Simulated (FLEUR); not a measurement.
# TiPd (Pm-3m) in FLEUR: convergence with k mesh

Aim: find how far k mesh must go before the results for TiPd settle, at PBE. This setting moves, with any that are tied to it; all else stays.

Program: FLEUR MaX-R8.1 (later development tree). These are calculated values, not measurements. Logs are shortened: lines on timing, memory, paths and dates and some standing lists are left out, and cuts for length are marked.

## (1) The crystal as given

The structure is cubic, space group Pm-3m (No. 221). Conventional cell: a = 3.180 Å, b = 3.180 Å, c = 3.180 Å, α = 90.00°, β = 90.00°, γ = 90.00°. Around Pd (site symmetry m-3m) lie 8 Ti at 2.75 Å. Ti (site symmetry m-3m) is surrounded by 8 Pd at 2.75 Å.

## (2) With k mesh 2 × 2 × 2

File inp.xml:

```xml
<?xml version="1.0" encoding="UTF-8" standalone="no"?>
<fleurInput fleurInputVersion="0.39">
   <comment>
      TiPd                                                                                                
   </comment>
   <calculationSetup>
      <cutoffs Kmax="4.47" Gmax="13.9" GmaxXC="13.9" numbands="0"/>
      <scfLoop itmax="60" minDistance="0.00001" maxIterBroyd="15" imix="Anderson" alpha="0.05" precondParam="0.0" spinf="2.0" sdNocoIR="T"/>
      <coreElectrons ctail="T" frcor="F" kcrel="0" coretail_lmax="0"/>
      <xcFunctional name="pbe" relativisticCorrections="F"/>
      <magnetism jspins="1"/>
      <soc l_soc="F" theta="0.0" phi="0.0" spav="F"/>
      <expertModes spex="0" secvar="F"/>
      <geometryOptimization l_f="T" forcealpha="1.0" forcemix="BFGS" epsdisp="0.0005" epsforce="0.0002"/>
      <ldaU l_linMix="F" mixParam="0.05" spinf="1.0"/>
   </calculationSetup>
   <cell>
      <bzIntegration valenceElectrons="30.0" mode="hist" fermiSmearingEnergy="0.00183747">
         <kPointListSelection listName="default-1"/>
         <!-- k-points included here -->
         <xi:include xmlns:xi="http://www.w3.org/2001/XInclude" href="kpts.xml"> </xi:include>
      </bzIntegration>
      <!-- symmetry operations included here -->
      <xi:include xmlns:xi="http://www.w3.org/2001/XInclude" href="sym.xml"> </xi:include>
      <bulkLattice scale="1.0">
         <bravaisMatrix>
            <row-1>    6.0093290762280001     0.0000000000000000     0.0000000000000000</row-1>
            <row-2>    0.0000000000000000     6.0093290762280001     0.0000000000000000</row-2>
            <row-3>    0.0000000000000000     0.0000000000000000     6.0093290762280001</row-3>
         </bravaisMatrix>
      </bulkLattice>
   </cell>
   <atomSpecies>
      <species name="Palladium (Pd)" element="Pd" atomicNumber="46">
         <mtSphere radius="2.58" gridPoints="863" logIncrement="0.015"/>
         <atomicCutoffs lmax="10" lnonsphr="10"/>
         <electronConfig flipSpins="F">
            <coreConfig>(1s1/2) (2s1/2) (2p1/2) (2p3/2) (3s1/2) (3p1/2) (3p3/2) (3d3/2) (3d5/2)</coreConfig>
            <valenceConfig>(4s1/2) (4p1/2) (4p3/2) (5s1/2) (4d3/2) (4d5/2)</valenceConfig>
            <stateOccupation state="(5s1/2)" spinUp="0.500000" spinDown="0.500000"/>
            <stateOccupation state="(4d3/2)" spinUp="1.800000" spinDown="1.800000"/>
            <stateOccupation state="(4d5/2)" spinUp="2.700000" spinDown="2.700000"/>
         </electronConfig>
         <energyParameters s="5" p="5" d="4" f="4"/>
         <lo type="SCLO" l="0" n="4" eDeriv="0"/>
         <lo type="SCLO" l="1" n="4" eDeriv="0"/>
         <lo type="SCLO" l="1" n="4" eDeriv="1"/>
         <lo type="SCLO" l="2" n="4" eDeriv="2"/>
         <lo type="SCLO" l="3" n="4" eDeriv="2"/>
      </species>
      <species name="Titanium (Ti)" element="Ti" atomicNumber="22">
         <mtSphere radius="2.19" gridPoints="731" logIncrement="0.016"/>
         <atomicCutoffs lmax="9" lnonsphr="9"/>
         <electronConfig flipSpins="F">
            <coreConfig>(1s1/2) (2s1/2) (2p1/2) (2p3/2)</coreConfig>
            <valenceConfig>(3s1/2) (3p1/2) (3p3/2) (4s1/2) (3d3/2) (3d5/2)</valenceConfig>
            <stateOccupation state="(3d3/2)" spinUp="0.400000" spinDown="0.400000"/>
            <stateOccupation state="(3d5/2)" spinUp="0.600000" spinDown="0.600000"/>
         </electronConfig>
         <energyParameters s="4" p="4" d="3" f="4"/>
         <lo type="SCLO" l="0" n="3" eDeriv="0"/>
         <lo type="SCLO" l="1" n="3" eDeriv="0"/>
         <lo type="SCLO" l="1" n="3" eDeriv="1"/>
         <lo type="SCLO" l="2" n="3" eDeriv="2"/>
         <lo type="SCLO" l="3" n="4" eDeriv="2"/>
      </species>
   </atomSpecies>
   <atomGroups>
      <atomGroup species="Palladium (Pd)">
         <relPos label="                   1">.0000000000 .0000000000 .0000000000</relPos>
         <force calculate="T" relaxXYZ="TTT"/>
      </atomGroup>
      <atomGroup species="Titanium (Ti)">
         <relPos label="                   2">1.000/2.000 1.000/2.000 1.000/2.000</relPos>
         <force calculate="T" relaxXYZ="TTT"/>
      </atomGroup>
   </atomGroups>
   <output dos="F" band="F" slice="F">
      <checks vchk="F" cdinf="F"/>
      <bandDOS minEnergy="-.5*Htr" maxEnergy="0.5*Htr" sigma="0.015" storeEVData="T"/>
      <vacuumDOS vacdos="F" integ="F" star="F" nstars="0" locx1="0.0" locy1="0.0" locx2="0.0" locy2="0.0" nstm="0" tworkf="0.0"/>
      <unfoldingBand unfoldBand="F" supercellX="1" supercellY="1" supercellZ="1"/>
      <plotting iplot="0" polar="F">
         <plot TwoD="T" vec1="  1.0  0.0  0.0" vec2="  0.0  1.0  0.0" vec3="  0.0  0.0  1.0" zero="  0.0  0.0  0.0" file="plot"/>
      </plotting>
      <chargeDensitySlicing numkpt="0" minEigenval="0.0" maxEigenval="0.0" nnne="0" pallst="F"/>
      <specialOutput eonly="F"/>
      <moessbauerParams electricFieldGradient="T" isomerShift="T" coreHyperfine="T" valenceHyperfine="T"/>
      <magneticCircularDichroism mcd="F" energyLo="-10.0" energyUp="0.0"/>
   </output>
  <!-- We include the file relax.xml here to enable relaxations (see documentation) -->
  <xi:include xmlns:xi="http://www.w3.org/2001/XInclude" href="relax.xml"> <xi:fallback/> </xi:include>
</fleurInput>
```

File crystal.txt:

```
TiPd
&input cartesian=F /
3.1800000000  0.0000000000  0.0000000000
0.0000000000  3.1800000000  0.0000000000
0.0000000000  0.0000000000  3.1800000000
1.8897261246
1.0 1.0 1.0

2
46 0.0000000000  0.0000000000  0.0000000000
22 0.5000000000  0.5000000000  0.5000000000

&kpt div1=2 div2=2 div3=2 gamma=T /
```

Potentials or basis: all-electron, FLAPW.

On the command line:

```sh
$ inpgen -f crystal.txt -profile fastHighL
$ # inp.xml edited to the form shown
$ fleur_MPI
```

The log of the run:

```text
Welcome to FLEUR        (www.flapw.de)
      MaX-Release 8.1          (www.max-centre.eu)

 ========== k-point set info ==========
 Selected k-point list: default-1
 k-point list type: mesh
 2 x 2 x 2
 Number of k points: 4

 ------------Calculation Setup---------------------------
 Number of MPI-tasks      :            1
 Number of PE/node        :            1
 Number of OMP-threads    :            1
 Most efficient MPI parallelization for:
           1           2           4
 Additional eigenvalue parallelization possible
 Number of basis functions:          411
 Approximate size of matrices (H+S) per k-point:         0.003 GB
 --------------------------------------------------------
 Iteration:     1   Distance:       8.93730627 me/bohr^3
 Iteration:     2   Distance:       7.74383120 me/bohr^3
 Iteration:     3   Distance:       4.68011327 me/bohr^3
 Iteration:     4   Distance:       3.26461393 me/bohr^3
 Iteration:     5   Distance:       2.44901331 me/bohr^3
 Iteration:     6   Distance:       0.95948697 me/bohr^3
 Iteration:     7   Distance:       0.24463316 me/bohr^3
 Iteration:     8   Distance:       0.10699092 me/bohr^3
 Iteration:     9   Distance:       0.03046495 me/bohr^3
 Iteration:    10   Distance:       0.01277665 me/bohr^3
 Iteration:    11   Distance:       0.00699236 me/bohr^3
 Iteration:    12   Distance:       0.00095685 me/bohr^3
 Iteration:    13   Distance:       0.00043144 me/bohr^3
 Iteration:    14   Distance:       0.00002746 me/bohr^3
 Iteration:    15   Distance:       0.00002103 me/bohr^3
 Iteration:    16   Distance:       0.00001970 me/bohr^3
 Iteration:    17   Distance:       0.00000653 me/bohr^3

 ********************************************************************
 Run finished successfully
 Stop message:
   Structural relaxation: Done
 ********************************************************************
```

Wall time 18 s (1 thread of Arm Neoverse V1, shared host); peak memory 0.07 GiB.

Results:

| Property | Result |
| --- | --- |
| Free energy | -160570.9448 eV |
| Band gap on the k mesh | none (metal or under the smearing width) |
| Valence electrons inside the program's atomic spheres | Pd 17.30; Ti 9.89 (radii Pd 2.58, Ti 2.19 bohr) |

## (3) With k mesh 3 × 3 × 3

inp.xml is that of step 2.

crystal.txt: that of step 2 with these lines changed.

```diff
@@ -12,2 +12,2 @@
 
-&kpt div1=2 div2=2 div3=2 gamma=T /
+&kpt div1=3 div2=3 div3=3 gamma=T /
```

Potentials or basis: all-electron, FLAPW.

On the command line:

```sh
$ inpgen -f crystal.txt -profile fastHighL
$ # inp.xml edited to the form shown
$ fleur_MPI
```

Run time: 20 s. Hardware: 1 thread of Arm Neoverse V1, shared host; peak memory 0.07 GiB.

Results:

```
Free energy                                           : -160571.7547 eV
Band gap on the k mesh                                : none (metal or under the smearing width)
Valence electrons inside the program's atomic spheres : Pd 17.19; Ti 9.88 (radii Pd 2.58, Ti 2.19 bohr)
```

## (4) With k mesh 4 × 4 × 4

inp.xml is that of step 3.

crystal.txt: that of step 3 with these lines changed.

```diff
@@ -12,2 +12,2 @@
 
-&kpt div1=3 div2=3 div3=3 gamma=T /
+&kpt div1=4 div2=4 div3=4 gamma=T /
```

On the command line:

```sh
$ inpgen -f crystal.txt -profile fastHighL
$ # inp.xml edited to the form shown
$ fleur_MPI
```

It took 30 s on 1 thread of Arm Neoverse V1, shared host; peak memory 0.07 GiB.

Results:

```yaml
Free_energy: -160571.8637 eV
Band_gap_on_the_k_mesh: none (metal or under the smearing width)
Valence_electrons_inside_the_program's_atomic_spheres: Pd 17.21; Ti 9.83 (radii Pd 2.58, Ti 2.19 bohr)
```

## (5) With k mesh 6 × 6 × 6

inp.xml is that of step 4.

crystal.txt: that of step 4 with these lines changed.

```diff
@@ -12,2 +12,2 @@
 
-&kpt div1=4 div2=4 div3=4 gamma=T /
+&kpt div1=6 div2=6 div3=6 gamma=T /
```

On the command line:

```sh
$ inpgen -f crystal.txt -profile fastHighL
$ # inp.xml edited to the form shown
$ fleur_MPI
```

Wall time 49 s (1 thread of Arm Neoverse V1, shared host); peak memory 0.07 GiB.

Results:

* Free energy: -160571.7699 eV
* Band gap on the k mesh: none (metal or under the smearing width)
* Valence electrons inside the program's atomic spheres: Pd 17.20; Ti 9.84 (radii Pd 2.58, Ti 2.19 bohr)

## (6) With k mesh 7 × 7 × 7

inp.xml is that of step 5.

crystal.txt: that of step 5 with these lines changed.

```diff
@@ -12,2 +12,2 @@
 
-&kpt div1=6 div2=6 div3=6 gamma=T /
+&kpt div1=7 div2=7 div3=7 gamma=T /
```

Potentials or basis: all-electron, FLAPW.

On the command line:

```sh
$ inpgen -f crystal.txt -profile fastHighL
$ # inp.xml edited to the form shown
$ fleur_MPI
```

It took 50 s on 1 thread of Arm Neoverse V1, shared host; peak memory 0.07 GiB.

Results:

```yaml
Free_energy: -160571.7838 eV
Band_gap_on_the_k_mesh: none (metal or under the smearing width)
Valence_electrons_inside_the_program's_atomic_spheres: Pd 17.21; Ti 9.83 (radii Pd 2.58, Ti 2.19 bohr)
```

## (7) With k mesh 8 × 8 × 8

inp.xml is that of step 6.

crystal.txt: that of step 6 with these lines changed.

```diff
@@ -12,2 +12,2 @@
 
-&kpt div1=7 div2=7 div3=7 gamma=T /
+&kpt div1=8 div2=8 div3=8 gamma=T /
```

On the command line:

```sh
$ inpgen -f crystal.txt -profile fastHighL
$ # inp.xml edited to the form shown
$ fleur_MPI
```

It took 80 s on 1 thread of Arm Neoverse V1, shared host; peak memory 0.07 GiB.

Results:

```
Free energy                                           : -160571.7606 eV
Band gap on the k mesh                                : none (metal or under the smearing width)
Valence electrons inside the program's atomic spheres : Pd 17.21; Ti 9.83 (radii Pd 2.58, Ti 2.19 bohr)
```

## (8) With k mesh 10 × 10 × 10

inp.xml is that of step 7.

crystal.txt: that of step 7 with these lines changed.

```diff
@@ -12,2 +12,2 @@
 
-&kpt div1=8 div2=8 div3=8 gamma=T /
+&kpt div1=10 div2=10 div3=10 gamma=T /
```

On the command line:

```sh
$ inpgen -f crystal.txt -profile fastHighL
$ # inp.xml edited to the form shown
$ fleur_MPI
```

Wall time 2.1 min (1 thread of Arm Neoverse V1, shared host); peak memory 0.07 GiB.

What came out:

```
Free energy                                           : -160571.7724 eV
Band gap on the k mesh                                : none (metal or under the smearing width)
Valence electrons inside the program's atomic spheres : Pd 17.21; Ti 9.83 (radii Pd 2.58, Ti 2.19 bohr)
```

## (9) With k mesh 12 × 12 × 12

inp.xml is that of step 8.

crystal.txt: that of step 8 with these lines changed.

```diff
@@ -12,2 +12,2 @@
 
-&kpt div1=10 div2=10 div3=10 gamma=T /
+&kpt div1=12 div2=12 div3=12 gamma=T /
```

Potentials or basis: all-electron, FLAPW.

On the command line:

```sh
$ inpgen -f crystal.txt -profile fastHighL
$ # inp.xml edited to the form shown
$ fleur_MPI
```

Run time: 2.8 min. Hardware: 1 thread of Arm Neoverse V1, shared host; peak memory 0.07 GiB.

What came out:

```yaml
Free_energy: -160571.7718 eV
Band_gap_on_the_k_mesh: none (metal or under the smearing width)
Valence_electrons_inside_the_program's_atomic_spheres: Pd 17.21; Ti 9.83 (radii Pd 2.58, Ti 2.19 bohr)
```

## (10) The series at a glance

```
      k mesh  energy less the tightest run, at zero smearing (meV/atom)  SCF cycles  CPU time (s)  peak memory (GiB)
   2 × 2 × 2                                                     408.29          18            18               0.07
   3 × 3 × 3                                                      12.49          20            20               0.07
   4 × 4 × 4                                                     -43.02          19            30               0.07
   6 × 6 × 6                                                       3.48          20            49               0.07
   7 × 7 × 7                                                      -6.83          20            50               0.07
   8 × 8 × 8                                                       6.62          21            80               0.07
10 × 10 × 10                                                      -1.17          22           130               0.07
12 × 12 × 12                                                       0.00          20           170               0.07
```

Not settled before the last step: the energy (to 1 meV/atom). Meshes of other sizes hit other points, so gaps and Fermi surfaces needn't settle smoothly. The tightest run that finished is the yardstick and may itself not be fully converged.
